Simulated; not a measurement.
LiPd:

```
Pd Li
1.0
     2.76730    0.00000    0.00000
    -1.38365    2.39655    0.00000
     0.00000    0.00000    4.13060
Pd Li
1 1
Cartesian
  0.0000 1.5977 2.0653
  0.0000 0.0000 0.0000
```

```yaml
Program: an electronic-structure code
Task: single point
Functional: PBE
Potentials_or_basis: all-electron LAPW, scalar-relativistic
Cutoff: 263 eV (chosen from the basis error)
Basis_error_allowed: 0.001 eV/atom
k_mesh: 11 × 11 × 7
Occupations: fermi-dirac, width 0.05 eV
Spin: no spin polarisation
```

On this cell: pressure 2.6 GPa; largest force under 0.003 eV/Å; band gap on the k mesh none (metal or under the smearing width).

The same run follows on a disturbed copy (atoms moved at random, drawn with an rms of 0.05 Å):

```
CELL_PARAMETERS angstrom
2.76730 0.00000 0.00000
-1.38365 2.39655 0.00000
0.00000 0.00000 4.13060
ATOMIC_POSITIONS crystal
Pd 0.31449 0.66734 0.49015
Li 0.00375 0.99374 0.01188
```

**Question.** What changes?

**Answer.** The energy (extrapolated to zero smearing) moves by +9.5 meV/atom; pressure 2.9 GPa; largest force 0.375 eV/Å; band gap on the k mesh none (metal or under the smearing width).

Forces in eV/Å, atoms in the order of the input:
```
Pd   0.072 -0.022  0.367
Li  -0.072  0.022 -0.367
```

Stress tensor (GPa, compression positive):
```
 3.36 -0.67  0.19
-0.67  3.07 -0.06
 0.19 -0.06  2.24
```

Time and hardware: of two timed runs behind this (PBE single point; inputs of 2 atoms), the shorter needed 21 s of wall time and the longer 1.9 min, on one thread of Arm Neoverse V2. Launch command: `dft run input.yaml --threads 1 --pin off --max-ram 2560MiB --backend cpu --events-out ev --progress --plain --runs-dir out`. The hosts were shared, so the times are rough. The program was a development build.
